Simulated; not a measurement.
YTe: one input, then a changed one

The geometry is COD entry 1539910, unchecked; take it as a test cell. It is an old determination, and later ones may differ. The listed cell was then made from it by scaling, straining or moving an atom.

First run: DFT, PBE, all-electron LAPW, scalar-relativistic.

Command: `dft run input.yaml --threads 1 --pin off --max-ram 2048MiB --backend cpu --events-out ev --progress --plain --runs-dir out` The run took 35 s on 1 thread of Arm Neoverse V2 (shared host).

```yaml
crystal:
  lattice:
    - [0.0, 3.0092908297, 3.0092908297]
    - [3.0092908297, 0.0, 3.0092908297]
    - [3.0092908297, 3.0092908297, 0.0]
  atoms:
    - { symbol: "Y", position: [0.5, 0.5, 0.5] }
    - { symbol: Te, position: [0.0, 0.0, 0.0] }
kpoints:
  mp_grid: { grid: [9, 9, 9] }
scf:
  occupations: { method: fermi_dirac, width: 0.05 }
hamiltonian:
  xc: pbe
  pseudopotentials: { kind: all_electron, lapw: { basis_error: 0.001 } }
output:
  forces: true
  stress: true
relax:
  f_tol: 0.005
  max_steps: 80
  cell: {}
```

Result: converged; relaxed volume 29.340 Å³/atom; 34 SCF iterations in all.

Spin polarisation is left out, and whether a magnetic state lies lower isn't shown here.

No spin–orbit coupling, which matters for the heavy atoms here.

The input is then changed:

```diff
@@ -10,8 +10,10 @@
   mp_grid: { grid: [9, 9, 9] }
 scf:
-  occupations: { method: fermi_dirac, width: 0.05 }
+  occupations: { method: fermi_dirac, width: 0.3 }
+  mixing: { preconditioner: resta }
 hamiltonian:
   xc: pbe
   pseudopotentials: { kind: all_electron, lapw: { basis_error: 0.001 } }
+  dispersion: d4
 output:
   forces: true
```

(1) Predict the outcome of the changed run.

Results:

(1) It converged; relaxed volume 28.596 Å³/atom; 22 SCF iterations in all.
